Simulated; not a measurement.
# Calculated B-11 NMR of the central transition for CsB5O8

Cell: a Materials Project structure (computed, not necessarily an observed phase), atoms as given.

```cif
data_structure
_symmetry_space_group_name_H-M 'P 1'
_symmetry_Int_Tables_number 1
_cell_length_a 8.1335
_cell_length_b 9.7083
_cell_length_c 8.4486
_cell_angle_alpha 90.000
_cell_angle_beta 90.000
_cell_angle_gamma 90.000
_cell_volume 667.12
loop_
_atom_site_label
_atom_site_type_symbol
_atom_site_fract_x
_atom_site_fract_y
_atom_site_fract_z
_atom_site_occupancy
Cs1 Cs 0.53926 0.75000 0.21002 1
Cs2 Cs 0.03925 0.75000 0.28998 1
Cs3 Cs 0.46075 0.25000 0.78998 1
Cs4 Cs 0.96074 0.25000 0.71002 1
B5 B 0.08726 0.25000 0.11832 1
B6 B 0.58726 0.25000 0.38168 1
B7 B 0.91274 0.75000 0.88168 1
B8 B 0.41274 0.75000 0.61832 1
B9 B 0.27311 0.36275 0.34815 1
B10 B 0.77311 0.13725 0.15185 1
B11 B 0.72689 0.86275 0.65185 1
B12 B 0.22689 0.63725 0.84815 1
B13 B 0.72689 0.63725 0.65185 1
B14 B 0.22689 0.86275 0.84815 1
B15 B 0.27311 0.13725 0.34815 1
B16 B 0.77311 0.36275 0.15185 1
B17 B 0.24452 0.47121 0.08479 1
B18 B 0.74452 0.02879 0.41521 1
B19 B 0.75548 0.97121 0.91521 1
B20 B 0.25548 0.52879 0.58479 1
B21 B 0.75548 0.52879 0.91521 1
B22 B 0.25548 0.97121 0.58479 1
B23 B 0.24452 0.02879 0.08479 1
B24 B 0.74452 0.47121 0.41521 1
O25 O 0.34663 0.75000 0.78695 1
O26 O 0.84663 0.75000 0.71305 1
O27 O 0.65337 0.25000 0.21305 1
O28 O 0.15337 0.25000 0.28695 1
O29 O 0.31508 0.46415 0.23347 1
O30 O 0.81508 0.03585 0.26653 1
O31 O 0.68492 0.96415 0.76653 1
O32 O 0.18492 0.53585 0.73347 1
O33 O 0.68492 0.53585 0.76653 1
O34 O 0.18492 0.96415 0.73347 1
O35 O 0.31508 0.03585 0.23347 1
O36 O 0.81508 0.46415 0.26653 1
O37 O 0.13814 0.37227 0.03211 1
O38 O 0.63814 0.12773 0.46789 1
O39 O 0.86186 0.87227 0.96789 1
O40 O 0.36186 0.62773 0.53211 1
O41 O 0.86186 0.62773 0.96789 1
O42 O 0.36186 0.87227 0.53211 1
O43 O 0.13814 0.12773 0.03211 1
O44 O 0.63814 0.37227 0.46789 1
O45 O 0.09690 0.75000 0.87718 1
O46 O 0.59690 0.75000 0.62282 1
O47 O 0.90310 0.25000 0.12281 1
O48 O 0.40310 0.25000 0.37718 1
O49 O 0.28695 0.58422 0.99596 1
O50 O 0.78695 0.91578 0.50404 1
O51 O 0.71305 0.08422 0.00404 1
O52 O 0.21305 0.41578 0.49596 1
O53 O 0.71305 0.41578 0.00404 1
O54 O 0.21305 0.08422 0.49596 1
O55 O 0.28695 0.91578 0.99596 1
O56 O 0.78695 0.58422 0.50404 1
```

Sites (sets of like atoms) are named by element and the number of their first atom in this list.

The numbers come from a DFT calculation (r2SCAN, plane waves and PAW, scalar-relativistic, 500 eV cutoff, Γ-centred 3×3×3 k-points, Fermi–Dirac smearing 0.02 eV).

B-11 has I = 3/2 and Q = 40.59 mb (Pyykkö 2018); at 21.1 T its Larmor frequency is ν₀ = 288.3 MHz. Only the quadrupole interaction is simulated: positions count from each site's isotropic chemical shift, and J coupling is left out, as are shift anisotropy and dipolar coupling, which fast spinning averages.

Problem. What does the B-11 spectrum (fast magic-angle spinning) show for each site?

Solution. 

```csv
site,first shell,C_Q (MHz),η,P_Q (MHz),δ_QIS (ppm),breadth (kHz)
B5,4 O at 1.45–1.52 Å,-0.580,0.72,0.628,-0.118,0.0783
B9,4 O at 1.42–1.55 Å,0.897,0.97,1.03,-0.319,0.202
B17,3 O at 1.37–1.38 Å,2.35,0.10,2.36,-1.67,1.06
```

δ_QIS = −(ν_Q²/30ν₀²)[I(I+1) − 3/4](1 + η²/3) × 10⁶ ppm with ν_Q = 3|C_Q|/[2I(2I−1)]; it falls as 1/B₀² in ppm, and the breadth as 1/B₀ in kHz.

At B17 V_zz stands upright on the plane through its three neighbours (within 1°).

The largest force is 0.3 eV/Å, so the atoms aren't at the calculated equilibrium and relaxing them would move these values.

Hardware: 1 thread of Arm Neoverse V1 (aarch64; 8 cores open to the job, memory cap 3.0 GiB, no GPU), a shared host with a load of 0.5 a core. Wall time 5.1 min, CPU time 5.1 min, peak memory 2.5 GiB.
